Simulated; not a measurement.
## Computed properties of H4NF (P6_3mc)

All numbers come from a PAW code. Spin-unpolarised throughout; all numbers are computed.

Structure: H4NF (P6_3mc) from a database of computed structures, at its r2SCAN+rVV10 minimum. Space group P6_3mc (No. 186), hexagonal; a = 4.413 Å, c = 7.135 Å in the conventional setting, 10.03 Å³ an atom. H has 1 N at 1.04 Å and 1 F at 1.65 Å; N has 4 H at 1.04 Å; F has 4 H at 1.65 Å.

```
CELL_PARAMETERS angstrom
4.41293 0.00000 0.00000
-2.20647 3.82171 0.00000
0.00000 0.00000 7.13546
ATOMIC_POSITIONS crystal
H 0.53817 0.07633 0.92310
H 0.53817 0.46183 0.92310
H 0.33333 0.66667 0.22879
H 0.66667 0.33333 0.72879
H 0.46183 0.53817 0.42310
H 0.92367 0.46183 0.92310
H 0.46183 0.92367 0.42310
H 0.07633 0.53817 0.42310
N 0.33333 0.66667 0.37472
N 0.66667 0.33333 0.87472
F 0.33333 0.66667 0.99738
F 0.66667 0.33333 0.49738
```

Band edges at fixed r2SCAN+rVV10 geometry:
```csv
level,k mesh,gap (eV),kind,edges,least direct gap (eV)
PBE,6×6×4,6.03,indirect,K → Γ,6.28
r2SCAN,6×6×4,6.59,indirect,K → Γ,6.85
HSE06,6×6×2,7.85,indirect,K → Γ,8.13
PBE0,6×6×2,8.62,indirect,K → Γ,8.90
```
PBE: smearing of 0.02 eV; the others have fixed occupations.
Wave cutoffs: 420 eV, 500 eV (r2SCAN).

HSE06 gives an indirect gap of 7.85 eV, from K to Γ; the least direct gap is 8.13 eV at Γ.

r2SCAN covers 31 % of the step from PBE to HSE06. Among these functionals the gap stays indirect.

r2SCAN (ground state on 6×6×4): The electronic dielectric tensor ε∞ is 1.75 in all directions. Born charges, averaged over directions: H +0.52, N -0.81, F -1.27 e. The program notes that the ground state's band table doesn't vouch for all the bands that the response reads.

The meshes of the hybrids are coarse, so their gaps aren't converged to the digits shown.

Timing: 7 timed runs behind this (inputs of 12 atoms) needed 5.4 to 36 s of wall time each (median 12 s), on one NVIDIA H100 GPU, with 2 threads of AMD EPYC 7R13 (Zen 3). Among them: PBE band structure, 5.4 s; r2SCAN+rVV10 relaxation, 10 s; r2SCAN single point, 10 s; HSE06 single point, 28 s; PBE0 single point, 36 s. The times give a sense of scale, and aren't a controlled comparison. The hosts were shared, and the program was a development build.
